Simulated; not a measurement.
A run of the program is set up as follows.

File input.yaml:

```yaml
crystal:
  lattice:
    - [1.634, -4.9685, 0.0]
    - [1.634, 4.9685, 0.0]
    - [0.0, 0.0, 4.101]
  atoms:
    - { symbol: Zr, position: [0.3609, 0.6391, 0.75] }
    - { symbol: Zr, position: [0.6391, 0.3609, 0.25] }
    - { symbol: Ni, position: [0.0817, 0.9183, 0.75], spin: 1.0 }
    - { symbol: Ni, position: [0.9183, 0.0817, 0.25], spin: 1.0 }
hamiltonian:
  xc: pbe
  pseudopotentials: { kind: paw }
magnetization:
  spin_polarized: true
kpoints:
  mp_grid: { grid: [9, 9, 7] }
scf:
  occupations: { method: fermi_dirac, width: 0.05 }
output:
  forces: true
  stress: true
  eigenvalues: true
  write_density: true
  write_potential: true
  elf: true
  volumetric_format: npy
```

Potentials or basis: built-in PAW.

Launch:

```console
$ dft run input.yaml --threads 2 --pin off --max-ram 5632MiB --backend cpu --events-out ev --progress --plain --runs-dir out
```

Problem. Estimate the absolute moment.

Solution. 0.00 μB per cell.

Problem. Estimate the net moment.

Solution. 0.00 μB per cell.

Stress tensor (GPa, compression positive):
```
1.69 0.00 0.00
0.00 1.48 0.00
0.00 0.00 0.68
```

Caveat: the starting moments weren't kept.

The PBE single point behind this (4 atoms in its input) needed 27 s on 2 threads of Arm Neoverse V2, with a peak memory of 0.67 GiB. The host was shared with other jobs. The program was a development build.
